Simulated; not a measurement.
Level of theory: DFT PBE, scalar-relativistic, plane waves, PAW. All cells share a 420 eV cutoff and Γ-centred k meshes spaced at most about 0.3 Å⁻¹ (about 0.25 or finer for metals, 2π included). No spin polarisation.

All energies are static (0 K, no zero-point motion).

Problem. Order these relaxed structures of Ba₂Bi₃ by energy, lowest first, with the energy over the lowest of them.
A. Space group Pmmm (No. 47), orthorhombic, a = 4.774 Å, b = 5.238 Å, c = 8.176 Å. Around Ba on its first site lie 8 Bi at 3.89 Å; Ba on its second site has 8 Bi at 3.54–3.62 Å; Bi on a site of symmetry mm2 has 1 Bi at 3.19 Å, 2 Bi at 3.45 Å, 2 Ba at 3.62 Å and 4 Ba at 3.89 Å; around Bi on a site of symmetry mmm lie 4 Bi at 3.45 Å and 4 Ba at 3.54 Å.
B. Space group P-3m1 (No. 164), trigonal, a = 5.114 Å, c = 10.196 Å. Around Ba lie 3 Bi at 3.50 Å and 4 Bi at 3.80–3.97 Å; around Bi on a site of symmetry 3m lie 3 Bi at 3.17 Å and 4 Ba at 3.80–3.97 Å; around Bi on a site of symmetry -3m lie 6 Ba at 3.50 Å.
C. Space group Immm (No. 71), orthorhombic, a = 4.883 Å, b = 7.929 Å, c = 10.267 Å. Ba is surrounded by 8 Bi at 3.69–3.75 Å, 7 Ba at 4.56–4.88 Å and 2 Bi at 4.57 Å; around Bi on a site of symmetry mmm lie 4 Bi at 3.38 Å and 4 Ba at 3.75 Å; around Bi on a site of symmetry m2m lie 3 Bi at 3.26–3.38 Å and 6 Ba at 3.69–3.72 Å.

Solution. C (0 meV/atom), A (61 meV/atom), B (140 meV/atom). Counting all near atoms (those within 1.25 times the shortest distance at each site; a plus sign parts nearer from farther groups; a slash parts the counts of unlike sites): C has Ba 8+3, Bi 4+4/9; A has Ba 8/8+10, Bi 8/9; B has Ba 7, Bi 3+1/6. Origin: A and B, invented; C, reached from a measured cell (COD), among other starts.

Spin–orbit coupling, which can matter for Bi, is left out. Cells relaxed within their symmetry can be saddle points. Some structure types and database cells were kept out of the candidates from the start, so a known form may be missing.
